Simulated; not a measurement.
# WN: relativistic levels of theory

Aim: hold the cell of WN and change the physics step by step: no relativity; spin-orbit coupling on.

Computed with an electronic-structure code (DFT, at the level named in each step, unless a step's input says otherwise).

1 further run of the same task is left out (set aside as unsound or not needed).

## 1. The starting structure

The structure is hexagonal, space group P-6m2 (No. 187). The conventional cell has a = 2.890 Å, b = 2.890 Å, c = 2.830 Å, α = 90.00°, β = 90.00°, γ = 120.00°. W (site symmetry -6m2) has 6 N at 2.19 Å as nearest neighbours. Around N (site symmetry -6m2) lie 6 W at 2.19 Å.

Coordinates:

```
CELL_PARAMETERS angstrom
2.89000 0.00000 0.00000
-1.44500 2.50281 0.00000
0.00000 0.00000 2.83000
ATOMIC_POSITIONS crystal
W 0.33333 0.66667 0.50000
N 0.00000 0.00000 0.00000
```

The geometry is a database entry used as it stands. It may stem from high pressure or temperature, or be incomplete, so it serves as a test cell.

Atoms are numbered in the order of the input: W1, N2.

## 2. No relativity, LAPW

input.yaml

```yaml
crystal:
  lattice:
    - [2.8899985204, 0.0, 0.0]
    - [-1.4449992602, 2.5028121356, 0.0]
    - [0.0, 0.0, 2.83]
  atoms:
    - { symbol: W, position: [0.3333333333, 0.6666666667, 0.5] }
    - { symbol: "N", position: [0.0, 0.0, 0.0] }
kpoints:
  mp_grid: { grid: [16, 16, 14] }
  band_path:
    path:
      - [0.0, 0.0, 0.0]
      - [0.5, 0.0, 0.0]
      - [0.3333333333, 0.3333333333, 0.0]
      - [0.0, 0.0, 0.0]
      - [0.0, 0.0, 0.5]
      - [0.5, 0.0, 0.5]
      - [0.3333333333, 0.3333333333, 0.5]
      - [0.0, 0.0, 0.5]
      - [0.5, 0.0, 0.5]
    npoints: 5
scf:
  occupations: { method: fermi_dirac, width: 0.03 }
hamiltonian:
  xc: pbe
  pseudopotentials:
    kind: all_electron
    lapw: { basis_error: 0.001 }
    relativity: none
output:
  forces: true
  stress: true
  eigenvalues: true
```

On the command line:

```
dft run input.yaml --threads 1 --pin off --max-ram 2048MiB --backend cpu --events-out ev --progress --plain --runs-dir out
```

The log of the run:

```text
LAPW: plane waves up to 9.675 Å⁻¹, error target 1.0e-3 eV per atom; N in spheres of 0.935 Å, 7 of its electrons in bands, Dirac shells []; W in spheres of 1.253 Å, 46 of its electrons in bands, Dirac shells []
Engine: dft
Pseudopotentials: kind: all_electron
Pseudopotential: W, LAPW, valence charge 46, Schrödinger's equation, point nucleus
Pseudopotential: N, LAPW, valence charge 7, Schrödinger's equation, point nucleus
Functional definition: PBE
  parameter kappa = 0.804
  parameter beta = 0.06672455060314922
  exchange = pbe_x(kappa = kappa, mu = beta*pi^2/3)
  correlation = pbe_c(beta = beta)
Crystal: 2 atoms, lattice volume = 20.470 Å³
Basis set: ecut = 356.65689601164934 eV, 315 PW (Γ), exchange–correlation at level 2
Bands: 32, of which v1, the nominal top of the filled ones, is band 27 counted from 1 (26 counted from 0)
Symmetry: 12 space group operations
Space group: P-6m2 (ITA 187), of the structure as read, at distance tolerance 2.7e-5 Å
k-points: 240 of 3584 (time reversal used)
Non-local potential: W, projectors of the file, none
Non-local potential: N, projectors of the file, none
Initial density: superposition of atomic densities (chi_scale 0.1, normalization cell, long waves kept (reshape's long-wave potential 0.00 eV rms))
Initial wavefunctions: plane waves of lowest kinetic energy (no species holds an atomic orbital)
Functional: x = pbe(κ = 0.804, μ = 0.2195149727645171), c = pbe(β = 0.06672455060314922)
iter 1 solved again at ethr=5.10e-3 eV; its pass at ethr=1.00e-1 eV (dr2=2.70e0 eV) is discarded
SCF iter   1: F=—  HF=-417596.040304 eV  |F-HF|=—  |Δ(HF+E_count)|=         —  Δρ=1.10e-1  dr2=2.70e0  ethr=5.10e-3  ⟨swp⟩=2.0  Hψ=48355  notcnv=0
preconditioner: auto → none  [metal: Δε(μ)=0.015 eV  Ē_g=30.955 eV  σ=0.030 eV  W_gap=0.12  n_scr=8 (ndim 8)  ℏωp=45.7 eV  f_vac=0.000  D(μ)=0.80/eV (n_scr^D=8)  sad-step TF]
iter 2 solved again at ethr=1.58e-4 eV; its pass at ethr=5.10e-3 eV (dr2=8.37e-2 eV) is discarded
SCF iter   2: F=—  HF=-417595.093350 eV  |F-HF|=—  |Δ(HF+E_count)|=   9.47e-1  Δρ=2.35e-2  dr2=8.38e-2  ethr=1.58e-4  ⟨swp⟩=2.0  Hψ=39526  notcnv=0
SCF iter   3: F=—  HF=-417595.015821 eV  |F-HF|=—  |Δ(HF+E_count)|=   7.75e-2  Δρ=1.41e-2  dr2=3.24e-2  ethr=1.58e-4  ⟨swp⟩=2.0  Hψ=24251  notcnv=0
SCF iter   4: F=—  HF=-417595.023659 eV  |F-HF|=—  |Δ(HF+E_count)|=         —  Δρ=2.54e-3  dr2=1.33e-3  ethr=6.11e-5  ⟨swp⟩=2.0  Hψ=24208  notcnv=0
the basis was enlarged: its passes take 570.6 KiB over the memory plan, 1 of 1 planned eigensolver slots
SCF iter   5: F=—  HF=-417595.020245 eV  |F-HF|=—  |Δ(HF+E_count)|=   3.41e-3  Δρ=9.11e-4  dr2=1.13e-4  ethr=2.50e-6  ⟨swp⟩=2.0  Hψ=22972  notcnv=0
SCF iter   6: F=—  HF=-417595.020256 eV  |F-HF|=—  |Δ(HF+E_count)|=   1.04e-5  Δρ=4.26e-4  dr2=3.34e-5  ethr=2.14e-7  ⟨swp⟩=2.0  Hψ=22962  notcnv=0
SCF iter   7: F=—  HF=-417595.020249 eV  |F-HF|=—  |Δ(HF+E_count)|=   6.46e-6  Δρ=3.99e-5  dr2=2.50e-7  ethr=6.29e-8  ⟨swp⟩=2.0  Hψ=22962  notcnv=0
SCF iter   8: F=-417595.020249 eV  HF=-417595.020249 eV  |F-HF|=3.78e-9  |Δ(HF+E_count)|=   6.89e-8  Δρ=6.20e-6  dr2=3.60e-9  ethr=4.71e-10  ⟨swp⟩=2.8  Hψ=23350  notcnv=0
SCF 1 converged in 8 iterations: F = -417595.020249 eV  dr2 = 3.60e-9
NSCF: frozen V_eff on 41 k-points
SCF converged after 8 iterations
Free energy (F): -417595.020249 eV
Harris-Foulkes:  -417595.020249 eV  (|F-HF|=3.78e-9)
Internal energy: -417595.016357 eV  (E = F + TS)
E sigma→0 (E₀):  -417595.018303 eV
Entropy (-TS):   -0.003892 eV (-1.946 meV/atom)
Fermi energy:    27.949986 eV
--- Per-component energies (eV) ---
  E_band       = -5869.760685
  E_kinetic    = 417487.958763
  E_xc         = -8543.302211
  E_electrostatic = -826539.672909  (all electrons and nuclei)
  E_smearing   = -0.003892  (= −TS)
  E_closure    = 0.000000  (closes the sum)
  E_atoms      = -417574.756959  (free atoms, spherical and without spin; not in F)
  Σ components = -417595.020249   (vs F -417595.020249, Δ=0.00e0)
  Basis errors (estimates in eV, not in F): energy 3.4e-4 per atom: plane waves 3.1e-4 (1.7e-4 summed), levels above the bands 1.7e-168, relativity 0.0e0, radial functions 3.7e-5, core shells 4.9e-11; eigenvalues (radial functions only) 3.5e-6; not estimated: angular momenta, meshes, grids; target (lapw.basis_error) 1.0e-3; muffin-tin radii N 0.935 Å, W 1.253 Å
--- Forces (eV/Å), atoms counted from 1 ---
  atom   1  W      0.00000000     0.00000000     0.00000000
  atom   2  N      0.00000000     0.00000000     0.00000000
  max |Σ_I F_I| component: 1.57e-16 eV/Å
--- Stress (GPa, compression-positive) ---
       19.755546       0.000000      -0.000000
        0.000000      19.755546      -0.000000
       -0.000000      -0.000000      31.668558
  P = ⅓ Tr σ = 23.7266 GPa (237.266 kbar)
--- Band table (eV; the first three rows and the last of 240) ---
  k-point 0: bands = ["-446.2555", "-362.1477", "-362.0718", "-362.0718", "-350.7797", "-208.8149", "-208.8149", "-208.8001", "-208.7401", "-208.7401", "-32.4835", "-8.9908", "-8.9908", "-8.9787", "-8.9678", "-8.9678", "-8.8993", "-8.8738", "-8.0545", "-7.6662", "-7.6662", "9.5981", "21.7537", "21.7682", "21.7682", "24.1142", "29.1200", "29.1200", "29.7643", "29.7643", "30.6249", "40.9114"]
  k-point 1: bands = ["-446.2555", "-362.1477", "-362.0718", "-362.0718", "-350.7797", "-208.8149", "-208.8149", "-208.8001", "-208.7401", "-208.7401", "-32.4775", "-8.9900", "-8.9900", "-8.9793", "-8.9680", "-8.9680", "-8.8993", "-8.8738", "-8.1127", "-7.6616", "-7.6616", "9.6966", "21.6499", "21.8136", "21.8136", "24.1939", "28.4810", "28.4810", "30.2222", "30.2222", "30.7673", "41.1525"]
  k-point 2: bands = ["-446.2555", "-362.1477", "-362.0718", "-362.0718", "-350.7797", "-208.8149", "-208.8149", "-208.8001", "-208.7401", "-208.7401", "-32.4606", "-8.9880", "-8.9880", "-8.9812", "-8.9684", "-8.9684", "-8.8992", "-8.8738", "-8.2730", "-7.6489", "-7.6489", "9.9767", "21.2755", "21.9424", "21.9424", "24.5468", "27.5833", "27.5833", "30.5798", "30.5798", "31.1598", "41.7954"]
  k-point 239: bands = ["-446.2555", "-362.1477", "-362.0718", "-362.0718", "-350.7797", "-208.8149", "-208.8149", "-208.8001", "-208.7401", "-208.7401", "-32.1681", "-9.0412", "-8.9795", "-8.9789", "-8.9692", "-8.9664", "-8.8948", "-8.8821", "-8.7436", "-8.4131", "-8.2564", "10.9422", "18.1060", "20.1542", "23.1585", "25.7634", "30.0499", "30.4030", "32.3402", "33.6583", "38.5169", "39.0240"]
```

Run time: 65 s. Hardware: 1 thread, shared host.

In short: pressure 23.73 GPa; no gap.

## 3. Spin-orbit coupling on, LAPW

input.yaml, as its differences from that of step 2:

```diff
@@ -26,6 +26,3 @@
   xc: pbe
-  pseudopotentials:
-    kind: all_electron
-    lapw: { basis_error: 0.001 }
-    relativity: none
+  pseudopotentials: { kind: all_electron, lapw: { basis_error: 0.001 } }
 output:
@@ -34 +31,4 @@
   eigenvalues: true
+magnetization:
+  noncollinear: true
+  spin_orbit: true
```

On the command line:

```
dft run input.yaml --threads 1 --pin off --max-ram 2048MiB --backend cpu --events-out ev --progress --plain --runs-dir out
```

The log of the run:

```text
LAPW: plane waves up to 9.723 Å⁻¹, error target 1.0e-3 eV per atom; Dirac's equation on spinors; N in spheres of 0.930 Å, 7 of its electrons in bands; W in spheres of 1.257 Å, 44 of its electrons in bands
Engine: dft
Pseudopotentials: kind: all_electron
Pseudopotential: W, LAPW, valence charge 44, Dirac's equation, gaussian nucleus
Pseudopotential: N, LAPW, valence charge 7, Dirac's equation, gaussian nucleus
Functional definition: PBE
  parameter kappa = 0.804
  parameter beta = 0.06672455060314922
  exchange = pbe_x(kappa = kappa, mu = beta*pi^2/3)
  correlation = pbe_c(beta = beta)
non-collinear run that drives no moment, with spin-orbit: no starting moment large enough to seed its density (crystal.atoms[].spin), no starting occupations that ask for one, no magnetisation constraint and no magnetic field, so the semilocal B_xc is pinned to zero
Crystal: 2 atoms, lattice volume = 20.470 Å³
Basis set: ecut = 360.18648253287745 eV, 315 PW (Γ), exchange–correlation at level 2
Bands: 62, of which v1, the nominal top of the filled ones, is band 51 counted from 1 (50 counted from 0)
Symmetry: 12 space group operations + 12 with time reversal
Magnetic group: BNS 187.210 (UNI 1440), of the structure as read, at distance tolerance 2.7e-5 Å
k-points: 240 of 3584 (time reversal used)
Non-local potential: W, projectors of the file, none
Non-local potential: N, projectors of the file, none
Initial density: superposition of atomic densities (chi_scale 0.1, normalization cell, long waves kept (reshape's long-wave potential 0.00 eV rms))
Initial wavefunctions: plane waves of lowest kinetic energy (no species holds an atomic orbital)
Functional: x = pbe(κ = 0.804, μ = 0.2195149727645171), c = pbe(β = 0.06672455060314922)
iter 1 solved again at ethr=5.70e-3 eV; its pass at ethr=1.00e-1 eV (dr2=2.91e0 eV) is discarded
SCF iter   1: F=—  HF=-441330.801582 eV  |F-HF|=—  |Δ(HF+E_count)|=         —  Δρ=1.14e-1  dr2=2.90e0  dr2_m=0.00e0 (ungated)  ethr=5.70e-3  |M|=0.00e0 ∫|m|=0.00e0 μB  β_m=0.30  ⟨swp⟩=2.0  Hψ=94050  notcnv=0
preconditioner: auto → none  [metal: Δε(μ)=0.018 eV  Ē_g=26.627 eV  σ=0.030 eV  W_gap=0.15  n_scr=8 (ndim 8)  ℏωp=44.2 eV  f_vac=0.000  D(μ)=0.98/eV (n_scr^D=8)  sad-step TF]
SCF iter   2: F=—  HF=-441329.794567 eV  |F-HF|=—  |Δ(HF+E_count)|=    1.01e0  Δρ=5.19e-2  dr2=6.02e-1  dr2_m=0.00e0 (ungated)  ethr=5.70e-3  |M|=0.00e0 ∫|m|=0.00e0 μB  β_m=0.35  ⟨swp⟩=2.0  Hψ=43628  notcnv=0
iter 3 solved again at ethr=9.10e-5 eV; its pass at ethr=1.18e-3 eV (dr2=4.64e-2 eV) is discarded
SCF iter   3: F=—  HF=-441329.682238 eV  |F-HF|=—  |Δ(HF+E_count)|=   1.12e-1  Δρ=1.68e-2  dr2=4.64e-2  dr2_m=0.00e0 (ungated)  ethr=9.10e-5  |M|=0.00e0 ∫|m|=0.00e0 μB  β_m=0.56  ⟨swp⟩=2.0  Hψ=77002  notcnv=0
SCF iter   4: F=—  HF=-441329.689446 eV  |F-HF|=—  |Δ(HF+E_count)|=         —  Δρ=4.82e-3  dr2=4.02e-3  dr2_m=0.00e0 (ungated)  ethr=9.10e-5  |M|=0.00e0 ∫|m|=0.00e0 μB  β_m=0.49  ⟨swp⟩=2.0  Hψ=46800  notcnv=0
the basis was enlarged: its passes take 10.4 MiB over the memory plan, 1 of 1 planned eigensolver slots
SCF iter   5: F=—  HF=-441329.687084 eV  |F-HF|=—  |Δ(HF+E_count)|=   2.36e-3  Δρ=1.82e-3  dr2=5.86e-4  dr2_m=0.00e0 (ungated)  ethr=7.87e-6  |M|=0.00e0 ∫|m|=0.00e0 μB  β_m=0.57  ⟨swp⟩=2.0  Hψ=44243  notcnv=0
SCF iter   6: F=—  HF=-441329.687091 eV  |F-HF|=—  |Δ(HF+E_count)|=   7.05e-6  Δρ=1.78e-4  dr2=6.21e-6  dr2_m=0.00e0 (ungated)  ethr=1.15e-6  |M|=0.00e0 ∫|m|=0.00e0 μB  β_m=0.55  ⟨swp⟩=2.0  Hψ=44243  notcnv=0
SCF iter   7: F=—  HF=-441329.687090 eV  |F-HF|=—  |Δ(HF+E_count)|=   1.39e-6  Δρ=7.77e-5  dr2=6.93e-7  dr2_m=0.00e0 (ungated)  ethr=1.22e-8  |M|=0.00e0 ∫|m|=0.00e0 μB  β_m=0.65  ⟨swp⟩=2.0  Hψ=44248  notcnv=0
SCF iter   8: F=-441329.687090 eV  HF=-441329.687090 eV  |F-HF|=1.92e-9  |Δ(HF+E_count)|=   1.49e-7  Δρ=9.58e-6  dr2=9.16e-9  dr2_m=0.00e0 (ungated)  ethr=1.36e-9  |M|=0.00e0 ∫|m|=0.00e0 μB  ⟨swp⟩=3.0  Hψ=45500  notcnv=0
SCF 1 converged in 8 iterations: F = -441329.687090 eV  dr2 = 9.16e-9
NSCF: frozen V_eff on 41 k-points
SCF converged after 8 iterations
Magnetization: |M| = 0.0000 μB,  M = (+0.0000, +0.0000, +0.0000) μB
Absolute magnetization: 0.0000 μB (∫|m|)
  site 0: m = (+0.0000, +0.0000, +0.0000) μB, |m| = 0.0000 μB  (R = 1.26 Å)
  site 1: m = (+0.0000, +0.0000, +0.0000) μB, |m| = 0.0000 μB  (R = 0.93 Å)
Free energy (F): -441329.687090 eV
Harris-Foulkes:  -441329.687090 eV  (|F-HF|=1.92e-9)
Internal energy: -441329.684280 eV  (E = F + TS)
E sigma→0 (E₀):  -441329.685685 eV
Entropy (-TS):   -0.002810 eV (-1.405 meV/atom)
Fermi energy:    28.059745 eV
--- Per-component energies (eV) ---
  E_band       = -5109.224863
  E_kinetic    = 496804.771533
  E_xc         = -9042.953317
  E_electrostatic = -929091.502495  (all electrons and nuclei)
  E_smearing   = -0.002810  (= −TS)
  E_closure    = 0.000000  (closes the sum)
  E_atoms      = -441309.561702  (free atoms, spherical and without spin; not in F)
  Σ components = -441329.687090   (vs F -441329.687090, Δ=0.00e0)
  Basis errors (estimates in eV, not in F): energy 3.4e-4 per atom: plane waves 3.0e-4 (1.6e-4 summed), levels above the bands 5.8e-161, relativity 1.4e-7, radial functions 4.2e-5, core shells 3.8e-7; eigenvalues (radial functions only) 2.9e-6; not estimated: angular momenta, meshes, grids; target (lapw.basis_error) 1.0e-3; muffin-tin radii N 0.930 Å, W 1.257 Å
--- Forces (eV/Å), atoms counted from 1 ---
  atom   1  W     -0.00000000    -0.00000000     0.00000000
  atom   2  N      0.00000000     0.00000000     0.00000000
  max |Σ_I F_I| component: 1.38e-16 eV/Å
--- Stress (GPa, compression-positive) ---
        0.453780       0.000000      -0.000000
        0.000000       0.453780      -0.000000
       -0.000000      -0.000000      14.765927
  P = ⅓ Tr σ = 5.2245 GPa (52.245 kbar)
--- Band table (eV; the first three rows and the last of 240) ---
  k-point 0: bands = ["-440.3596", "-440.3596", "-372.6087", "-372.6087", "-372.5544", "-372.5544", "-351.3764", "-351.3764", "-213.8732", "-213.8732", "-213.8151", "-213.8151", "-201.3828", "-201.3828", "-201.3741", "-201.3741", "-201.3091", "-201.3091", "-47.4946", "-47.4946", "-18.7518", "-18.7518", "-8.9834", "-8.9834", "-8.7228", "-8.7228", "-2.8833", "-2.8833", "-2.8719", "-2.8719", "-2.7910", "-2.7910", "-0.6496", "-0.6496", "-0.6450", "-0.6450", "-0.6203", "-0.6203", "-0.5400", "-0.5400", "8.4691", "8.4691", "21.5879", "21.5879", "21.7253", "21.7253", "21.7542", "21.7542", "23.6043", "23.6043", "28.9468", "28.9468", "29.3580", "29.3580", "29.3816", "29.3816", "29.9673", "29.9673", "30.0039", "30.0039", "39.8907", "39.8907"]
  k-point 1: bands = ["-440.3596", "-440.3596", "-372.6087", "-372.6087", "-372.5544", "-372.5544", "-351.3764", "-351.3764", "-213.8732", "-213.8732", "-213.8151", "-213.8151", "-201.3828", "-201.3828", "-201.3741", "-201.3741", "-201.3091", "-201.3091", "-47.4924", "-47.4924", "-18.7588", "-18.7588", "-9.0174", "-9.0174", "-8.7183", "-8.7183", "-2.8835", "-2.8835", "-2.8723", "-2.8716", "-2.7910", "-2.7910", "-0.6502", "-0.6502", "-0.6449", "-0.6440", "-0.6206", "-0.6206", "-0.5399", "-0.5399", "8.5758", "8.5758", "21.4463", "21.4463", "21.6129", "21.6573", "21.7992", "21.7992", "23.7940", "23.7940", "28.4625", "28.6883", "28.6883", "29.0554", "29.1674", "29.1674", "30.1312", "30.4482", "30.4482", "30.7428", "40.1171", "40.1171"]
  k-point 2: bands = ["-440.3596", "-440.3596", "-372.6087", "-372.6087", "-372.5544", "-372.5544", "-351.3764", "-351.3764", "-213.8732", "-213.8732", "-213.8151", "-213.8151", "-201.3828", "-201.3828", "-201.3741", "-201.3741", "-201.3091", "-201.3091", "-47.4863", "-47.4863", "-18.7784", "-18.7784", "-9.1110", "-9.1110", "-8.7058", "-8.7058", "-2.8842", "-2.8842", "-2.8726", "-2.8715", "-2.7911", "-2.7911", "-0.6516", "-0.6516", "-0.6438", "-0.6421", "-0.6215", "-0.6215", "-0.5397", "-0.5397", "8.8828", "8.8828", "20.7260", "20.7260", "21.7248", "21.8156", "21.9180", "21.9180", "24.3428", "24.3428", "27.5059", "27.8237", "27.8237", "28.0938", "29.6705", "29.6705", "30.5290", "30.8196", "30.8196", "31.1273", "40.7138", "40.7138"]
  k-point 239: bands = ["-440.3596", "-440.3596", "-372.6087", "-372.6087", "-372.5544", "-372.5544", "-351.3764", "-351.3764", "-213.8732", "-213.8732", "-213.8151", "-213.8151", "-201.3828", "-201.3828", "-201.3741", "-201.3741", "-201.3091", "-201.3091", "-47.3810", "-47.3810", "-19.0706", "-19.0553", "-9.6644", "-9.6407", "-9.3644", "-9.2917", "-2.8861", "-2.8860", "-2.8744", "-2.8698", "-2.7924", "-2.7922", "-0.6543", "-0.6542", "-0.6432", "-0.6405", "-0.6263", "-0.6179", "-0.5425", "-0.5413", "10.6928", "10.7085", "17.9501", "18.0230", "19.3376", "19.8062", "22.3415", "22.4456", "25.5666", "25.6243", "29.8883", "30.5168", "30.6712", "30.9907", "32.2223", "32.9441", "33.7311", "33.9991", "35.6463", "35.6526", "37.1382", "38.0746"]
```

Run time: 6.1 min. Hardware: 1 thread, shared host.

Result: pressure 5.22 GPa; no gap.

At the corners of the path (eV, zero at the Fermi level):

| point | band 47 | band 48 | band 49 | band 50 | band 51 | band 52 | band 53 |
| --- | --- | --- | --- | --- | --- | --- | --- |
| Γ | -6.31 | -6.31 | -4.46 | -4.46 | 0.89 | 0.89 | 1.30 |
| M | -5.59 | -5.59 | -4.77 | -4.77 | 0.55 | 0.55 | 1.82 |
| K | -6.97 | -6.88 | -2.03 | -1.61 | -1.49 | -1.12 | -0.56 |
| Γ | -6.31 | -6.31 | -4.46 | -4.46 | 0.89 | 0.89 | 1.30 |
| A | -5.48 | -5.48 | -2.59 | -2.59 | -1.98 | -1.98 | 0.41 |
| L | -7.55 | -7.55 | -2.24 | -2.24 | 2.14 | 2.14 | 2.89 |
| H | -5.70 | -5.59 | -2.45 | -2.39 | 1.83 | 2.49 | 2.56 |
| A | -5.48 | -5.48 | -2.59 | -2.59 | -1.98 | -1.98 | 0.41 |
| L | -7.55 | -7.55 | -2.24 | -2.24 | 2.14 | 2.14 | 2.89 |

(Continued in part 2 of 2.)
